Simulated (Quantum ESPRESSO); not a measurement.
# CuPd: equation of state with LDA

CuPd:

```
Pd Cu
1.0
     1.35458    0.78207    4.21895
    -1.35458    0.78207    4.21895
     0.00000   -1.56413    4.21895
Pd Cu
1 1
Direct
  0.50000 0.50000 0.50000
  0.00000 0.00000 0.00000
```

The cell comes from a database or a generator and needn't be the stable form of this composition.

```yaml
Program: Quantum ESPRESSO 7.5
Task: equation of state
Functional: LDA
Potentials_or_basis: GBRV 1.5 LDA
Cutoff: 762 eV
Density_cutoff: 6095 eV
k_mesh: 11 × 11 × 11
Occupations: fermi-dirac, width 0.05 eV
Spin: no spin polarisation
Form_of_the_LDA_correlation: PZ81
Mixing_beta: 0.5
Most_SCF_iterations: 120
SCF_threshold: 4e-10 Ry
```

| Item | Value |
| --- | --- |
| Equilibrium volume | 12.75 Å³/atom |
| Bulk modulus at fixed shape and positions | 208 GPa |
| Pressure derivative of the bulk modulus | 5.3 |

Energy against volume, from the lowest point:
| volume (Å³/atom) | energy (meV/atom) |
| --- | --- |
| 12.604 | 0.45 |
| 12.872 | 0.00 |
| 13.140 | 6.47 |
| 13.408 | 18.99 |
| 13.676 | 36.84 |
| 13.945 | 59.33 |
| 14.213 | 85.85 |

All runs of the series together: 16 min on 2 threads of Intel(R) Xeon(R) Platinum 8259CL CPU @ 2.50GHz (Skylake/Cascade Lake) (shared host).

Caveat: the cell was scaled at fixed shape and fractional positions, which overstates the stiffness of a crystal with free parameters, most of all of layers and chains.
